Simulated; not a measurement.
LuAsO4: which input changes reach the field gradients?

Cell: a COD entry.

Space group I4_1/amd:1 (No. 141); a = 6.9490, c = 6.2270 Å.

| site | Wyckoff | site symmetry | x | y | z |
| --- | --- | --- | --- | --- | --- |
| Lu | 4a | -4m2 | 0.0000 | 0.5000 | 0.2500 |
| As | 4b | -4m2 | 0.0000 | 0.0000 | 0.5000 |
| O | 16h | .m. | 0.0000 | 0.1833 | 0.3239 |

One atom of each set is listed; the run and its k-mesh use a cell of 12 atoms with edges of 5.82, 5.82, 5.82 Å.

Reference run. All values are calculated (DFT, PBE, plane waves and PAW, scalar-relativistic, 420 eV cutoff, Γ-centred 5×5×5 k-points, Fermi–Dirac smearing 0.02 eV), not measured.

It gives V_zz (10²¹ V/m²) O 12.43 (η 0.18), As -3.08 (η 0.00), Lu 2.50 (η 0.00). Each of these runs changes the input as listed (caps on SCF iterations aside):

A. kpoints.mp_grid.shift: not typed → [0.5, 0.5, 0.5]
B. hamiltonian.pseudopotentials: {kind: paw} → {kind: paw, source: dft}

Task: Which of these changes matter for the gradients?

Result: 

```tsv
run	O V_zz (η)	As V_zz (η)	Lu V_zz (η)	largest change of a gradient tensor, all atoms	note
A	12.43 (0.18)	-3.08 (0.00)	2.49 (0.00)	0.00	converged
B	12.34 (0.17)	-3.30 (0.00)	2.64 (0.00)	0.21	converged; another set of PAW files; cutoff taken 930 eV
```

Run B moves them most, on As (V_zz from -3.08 to -3.30).

On the reference run: At this cell the PBE pressure is 7 GPa, so with PBE the cell would grow if it were relaxed. The largest force is 0.8 eV/Å, so the atoms aren't at the calculated equilibrium and relaxing them would move these values. Without spin–orbit coupling the gradients at and beside Lu can be off by some per cent, at some sites by more.

Run times: 3 timed runs behind this (inputs of 12 atoms) took 41 s to 2.2 min of wall time each, on one thread of Intel Xeon at 2.5 GHz (Skylake/Cascade Lake). Launch command: `dft run input.yaml --threads 1 --pin off --max-ram 3072MiB --backend cpu --events-out ev --progress --plain --runs-dir out`. The hosts were shared, and the program was a development build.
